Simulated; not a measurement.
Migration of Li in HfS2

Method: DFT PBE+D3(BJ), scalar-relativistic, plane waves, PAW. (420 eV cutoff, 3×3×3 k-mesh, Gaussian smearing of 0.02 eV, no spin polarisation)

Host crystal, relaxed:

```xyz
3
Lattice="3.6059 0.0000 0.0000 -1.8029 3.1228 0.0000 0.0000 0.0000 5.7704" Properties=species:S:1:pos:R:3 pbc="T T T"
Hf    0.0000    0.0000    0.0000
S     1.8029    1.0409    4.3140
S     0.0000    2.0818    1.4564
```

In a supercell of 12 host sites, interstitial Li hops to an equivalent place, moving 3.61 Å between the relaxed ends. Climbing-image nudged elastic band at fixed cell with images 0 (start) to 4 (end), the path measured over all atoms, converged to 0.05 eV/Å; the order of the saddle wasn't checked, and the small cell leaves errors of about a tenth of an eV. At the top the atom squeezes straight between two others, where symmetry can hold a band on a ridge, so a bent path, such as one by way of a neighbouring hole, may have a much lower barrier.

Supercell rows in host cell vectors: 0 1 -1; 0 1 1; 2 0 0. Li was set at (0.000, 0.000, 0.500) of the host cell.

At the relaxed start Li has 4 S at 2.48 Å, 2 S at 2.52 Å, 2 Hf at 3.01 Å.

A cell with an odd number of electrons and no spin polarisation is a metal by construction and may be lower with spin. Spin-orbit coupling is left out, which matters for the bands and energies of heavy elements.

Q: What barrier does the band give, and what surrounds the atom at the top?

A: 1.63 eV at image 2, where Li has 2 S at 1.95 Å, 4 S at 3.07 Å.

Time and hardware: a run of the PBE+D3(BJ) path search behind this (13 atoms in its input) took 5 min of wall time on 4 threads of Arm Neoverse V1, with a peak memory of 1.7 GiB. Launch command: `dft run input.yaml --threads 4 --pin off --max-ram 8192MiB --backend cpu --events-out ev --progress --plain --runs-dir out`. The machine was shared, and the program was a development build.
